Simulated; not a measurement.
# LaP12Ru4, one structure, two calculations

Cell: a computed structure from the Materials Project (it need not be an observed phase), atoms as given.

Space group Im-3 (No. 204); a = 8.0797 Å.

| site | Wyckoff | site symmetry | x | y | z |
| --- | --- | --- | --- | --- | --- |
| La | 2a | m-3. | 0.0000 | 0.0000 | 0.0000 |
| P | 24g | m.. | 0.1414 | 0.3563 | 0.5000 |
| Ru | 8c | .-3. | 0.2500 | 0.2500 | 0.7500 |

One atom of each set is listed; the run and its k-mesh use a cell of 17 atoms with edges of 7.00, 7.00, 7.00 Å.

First run. All values are calculated (DFT, PBE, plane waves and PAW, scalar-relativistic, 420 eV cutoff, Γ-centred 6×6×6 k-points, Fermi–Dirac smearing 0.05 eV), not measured.

```tsv
site	V_zz (10²¹ V/m²)	η
P	-5.40	0.57
Ru	6.08	0.00
```

Second run. The same atoms and settings, except that the functional is r2SCAN and the cutoff is 500 eV.

Q: Given the first result, estimate the second.

A: 

```tsv
site	V_zz	η	change of V_zz
P	-5.68	0.59	-0.28
Ru	6.66	0.00	+0.58
```

The largest change of V_zz is on Ru, from 6.08 to 6.66. In per cent, |V_zz| changes by +5 on P, +9 on Ru (all sites that start above 2). Sites without a gradient aren't listed.

The run finds no gap above 0.1 eV (a metal, or nearly one), so the gradients can move by 10 % or more with the k-mesh. Without spin–orbit coupling (the program notes it for Ru) the gradients can shift by some per cent, and by up to a factor of two, as the program warns. With these PAW files V_zz is typically within 2 to 3 % of all-electron values, but misses above 10 % occur on Ru.

Cost: of two timed runs behind this (inputs of 17 atoms), the shorter took 67 s of wall time and the longer 2.5 min, on one thread of Arm Neoverse N1. Launch command: `dft run input.yaml --threads 1 --pin off --max-ram 2560MiB --backend cpu --events-out ev --progress --plain --runs-dir out`. The hosts were shared with other jobs. The program was a development build.
